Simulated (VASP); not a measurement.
# EuO (Fm-3m) in VASP: settings compared, part 3 of 3

VASP 6.6.1. Earlier steps stand in the parts before.

**14. Equation of state, PBEsol, collinear spin, ferromagnetic start, 16.67 Å³/atom (volume scaled by 0.98)**

Input file INCAR:

```
ALGO = Normal
EDIFF = 1E-7
ENCUT = 520
GGA = PS
ISIF = 2
ISMEAR = -1
ISPIN = 2
LASPH = True
LCHARG = False
LMAXMIX = 6
LORBIT = 11
LREAL = False
LWAVE = False
MAGMOM = 7 0
NBANDS = 22
NELM = 150
PREC = Accurate
SIGMA = 0.05
```

Input file KPOINTS:

```
k-points
0
Gamma
  9 9 9
```

Input file POSCAR:

```
EuO
1.0
    0.0000000000      2.5546880705      2.5546880705
    2.5546880705      0.0000000000      2.5546880705
    2.5546880705      2.5546880705      0.0000000000
Eu O
1 1
Direct
    0.0000000000      0.0000000000      0.0000000000
    0.5000000000      0.5000000000      0.5000000000
```

Launch:

```sh
$ cat potpaw_PBE.64/Eu/POTCAR potpaw_PBE.64/O/POTCAR > POTCAR
$ mpirun -np 1 vasp_std > vasp.out
```

Wall time 56 s (1 thread of Intel Xeon 6975P-C (Granite Rapids), shared host); peak memory 0.21 GiB.

The run converged. Its results:

```yaml
Free_energy: -22.7189 eV
Pressure: -8.1 GPa
Band_gap_on_the_k_mesh: none (metal or under the smearing width)
Net_moment: 6.95 μB per cell
Site_moments: Eu +6.58; O -0.10 μB
Valence_electrons_inside_the_program's_atomic_spheres: Eu 14.77; O 4.93
```

Caveat: the PAW data sets were made with another functional, which shifts forces and pressure a little; spin-orbit coupling is left out, which moves the levels of the heavy elements; a cell with one magnetic atom can't hold antiferromagnetic order, which such compounds often take; without U or exact exchange the f levels are misplaced, which can close gaps and shift moments and volumes.

**15. Equation of state, PBEsol, collinear spin, ferromagnetic start, 17.35 Å³/atom (volume scaled by 1.02)**

INCAR is that of step 14.

KPOINTS is that of step 14.

Input file POSCAR:

```
EuO
1.0
    0.0000000000      2.5889832779      2.5889832779
    2.5889832779      0.0000000000      2.5889832779
    2.5889832779      2.5889832779      0.0000000000
Eu O
1 1
Direct
    0.0000000000      0.0000000000      0.0000000000
    0.5000000000      0.5000000000      0.5000000000
```

Potentials or basis: VASP PAW PBE potentials, release 64 (Eu, O).

Launch:

```sh
$ cat potpaw_PBE.64/Eu/POTCAR potpaw_PBE.64/O/POTCAR > POTCAR
$ mpirun -np 1 vasp_std > vasp.out
```

Run time: 61 s. Hardware: 1 thread of Intel Xeon 6975P-C (Granite Rapids), shared host; peak memory 0.21 GiB.

Results (log left out):

| Item | Value |
| --- | --- |
| Free energy | -22.6401 eV |
| Pressure | -10.7 GPa |
| Band gap on the k mesh | none (metal or under the smearing width) |
| Net moment | 6.97 μB per cell |
| Site moments | Eu +6.59; O -0.10 μB |
| Valence electrons inside the program's atomic spheres | Eu 14.74; O 4.91 |

Caveat: the PAW data sets were made with another functional, which shifts forces and pressure a little; spin-orbit coupling is left out, which moves the levels of the heavy elements; a cell with one magnetic atom can't hold antiferromagnetic order, which such compounds often take; without U or exact exchange the f levels are misplaced, which can close gaps and shift moments and volumes.

**16. Equation of state, PBEsol, collinear spin, ferromagnetic start, 17.69 Å³/atom (volume scaled by 1.04)**

INCAR is that of step 15.

KPOINTS is that of step 15.

Input file POSCAR:

```
EuO
1.0
    0.0000000000      2.6057953287      2.6057953287
    2.6057953287      0.0000000000      2.6057953287
    2.6057953287      2.6057953287      0.0000000000
Eu O
1 1
Direct
    0.0000000000      0.0000000000      0.0000000000
    0.5000000000      0.5000000000      0.5000000000
```

Launch:

```sh
$ cat potpaw_PBE.64/Eu/POTCAR potpaw_PBE.64/O/POTCAR > POTCAR
$ mpirun -np 1 vasp_std > vasp.out
```

Run time: 62 s. Hardware: 1 thread of Intel Xeon 6975P-C (Granite Rapids), shared host; peak memory 0.21 GiB.

It converged, with:

```yaml
Free_energy: -22.5931 eV
Pressure: -11.8 GPa
Band_gap_on_the_k_mesh: none (metal or under the smearing width)
Net_moment: 6.98 μB per cell
Site_moments: Eu +6.60; O -0.10 μB
Valence_electrons_inside_the_program's_atomic_spheres: Eu 14.73; O 4.90
```

Caveat: the PAW data sets were made with another functional, which shifts forces and pressure a little; spin-orbit coupling is left out, which moves the levels of the heavy elements; a cell with one magnetic atom can't hold antiferromagnetic order, which such compounds often take; without U or exact exchange the f levels are misplaced, which can close gaps and shift moments and volumes.

**17. Equation of state, PBEsol, collinear spin, ferromagnetic start, 18.03 Å³/atom (volume scaled by 1.06)**

INCAR is that of step 16.

KPOINTS is that of step 16.

Input file POSCAR:

```
EuO
1.0
    0.0000000000      2.6223931986      2.6223931986
    2.6223931986      0.0000000000      2.6223931986
    2.6223931986      2.6223931986      0.0000000000
Eu O
1 1
Direct
    0.0000000000      0.0000000000      0.0000000000
    0.5000000000      0.5000000000      0.5000000000
```

Launch:

```sh
$ cat potpaw_PBE.64/Eu/POTCAR potpaw_PBE.64/O/POTCAR > POTCAR
$ mpirun -np 1 vasp_std > vasp.out
```

Run time: 56 s. Hardware: 1 thread of Intel Xeon 6975P-C (Granite Rapids), shared host; peak memory 0.21 GiB.

Results (log left out):

| Quantity | Value |
| --- | --- |
| Free energy | -22.5419 eV |
| Pressure | -12.7 GPa |
| Band gap on the k mesh | none (metal or under the smearing width) |
| Net moment | 6.98 μB per cell |
| Site moments | Eu +6.60; O -0.10 μB |
| Valence electrons inside the program's atomic spheres | Eu 14.72; O 4.90 |

Caveat: the PAW data sets were made with another functional, which shifts forces and pressure a little; spin-orbit coupling is left out, which moves the levels of the heavy elements; a cell with one magnetic atom can't hold antiferromagnetic order, which such compounds often take; without U or exact exchange the f levels are misplaced, which can close gaps and shift moments and volumes.

**18. Equation of state, PBEsol, collinear spin, ferromagnetic start**

Potentials or basis: VASP PAW PBE potentials, release 64 (Eu, O).

This step only gathers the single runs of the series.

Results:

```yaml
Equilibrium_volume: "15.31 Å³/atom (rough: see the caveat)"
Bulk_modulus: 114 GPa (rough)
```

Energy against volume, from the lowest point:
```csv
volume (Å³/atom),energy (meV/atom)
15.992,0.00
16.333,11.51
16.673,26.57
17.013,44.89
17.354,65.96
17.694,89.45
18.034,115.07
```

Caveat: the minimum lies near or beyond the end of the volumes run; the PAW data sets were made with another functional, which shifts forces and pressure a little; spin-orbit coupling is left out, which moves the levels of the heavy elements; without U or exact exchange the f levels are misplaced, which can close gaps and shift moments and volumes. The state reached can hang on the start; a lower one may exist.

**19. Summary**

```tsv
task	level	cell	ladder	gap on the mesh (eV)	pressure (GPa)	moment (μB)
single point	PBE	as given	-	none	-4.5	6.97
single point	PBE	atoms moved at random, drawn with an rms of 0.05 Å	-	none	-4.0	6.98
equation of state	PBE	as given	-	-	-	-
single point	PBEsol	as given	free	none	-9.5	6.96
equation of state	PBEsol	as given	free	-	-	-
```

Alike in all rows: potentials or basis VASP PAW PBE potentials, release 64 (Eu, O); spin collinear, ferromagnetic start; k mesh 9 × 9 × 9; cutoff (eV) 520; smearing fermi-dirac 0.05 eV.

Caveats: spin-orbit coupling is left out, which moves the levels of the heavy elements; without U or exact exchange the f levels are misplaced, which can close gaps and shift moments and volumes; a cell with one magnetic atom can't hold antiferromagnetic order, which such compounds often take (some runs); the PAW data sets were made with another functional, which shifts forces and pressure a little (some runs); the minimum lies near or beyond the end of the volumes run (some runs).

Absolute energies hang on the potentials; compare differences alone.

**20. Against experiment**

Step 2. The gap isn't set beside the deposited one, since this odd mesh misses points on the zone boundary.

Step 11. The gap isn't set beside the deposited one, since this odd mesh misses points on the zone boundary.
